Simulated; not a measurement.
KNbO3:

```
Nb K O
1.0
     3.99600    0.00000    0.00000
     0.00000    3.99600    0.00000
     0.00000    0.00000    4.06300
Nb K O
1 1 3
Cartesian
  1.9980 1.9980 2.0315
  0.0000 0.0000 0.0731
  0.0000 1.9980 2.1940
  1.9980 0.0000 2.1940
  1.9980 1.9980 0.1788
```

Measurements of this composition are mostly on another form, of space group No. 38.

Program: an electronic-structure code. Alike in all runs: cell as given.

Problem. Order these runs on this cell by their pressure, lowest first.
A. level r2SCAN0+D3(BJ); potentials or basis SSSP efficiency PAW; spin off; k mesh 4 × 4 × 4; cutoff (eV) 816; smearing fermi-dirac 0.05 eV
B. level RPBE+D4+U; potentials or basis PseudoDojo stringent (PBE files); spin SOC, no magnetisation; U Nb d U = 2 eV; k mesh 7 × 7 × 7; cutoff (eV) 1252; smearing fermi-dirac 0.05 eV; double counting fll; hubbard projectors ortho-atomic (the default)
C. level RPBE; potentials or basis built-in PAW; spin off; k mesh 7 × 7 × 7; cutoff (eV) 420; smearing methfessel-paxton 0.025 eV

Solution. A (-6.8 GPa), B (2.5 GPa), C (7.4 GPa).

Caveats: the potentials were made for another functional, which shifts forces and pressure (some runs); the dispersion damping was fitted for another functional or another form of the correction (some runs); the thresholds are loose for stress (some runs); the PAW data sets come from PBE, with cores solved anew for the run's functional, which leaves a small shift of forces and pressure (some runs).

Timing: 3 timed runs behind this (inputs of 5 atoms) needed 3.5 s to 2.8 min of wall time each, on 2 threads of Arm Neoverse V1. For example: RPBE single point, 3.5 s; RPBE+D4+U single point with spin-orbit coupling, 1.9 min. Launch command: `dft run input.yaml --threads 2 --pin off --max-ram 5120MiB --backend cpu --events-out ev --progress --plain --runs-dir out`. This isn't a like-for-like benchmark. The hosts were shared, and the program was a development build.
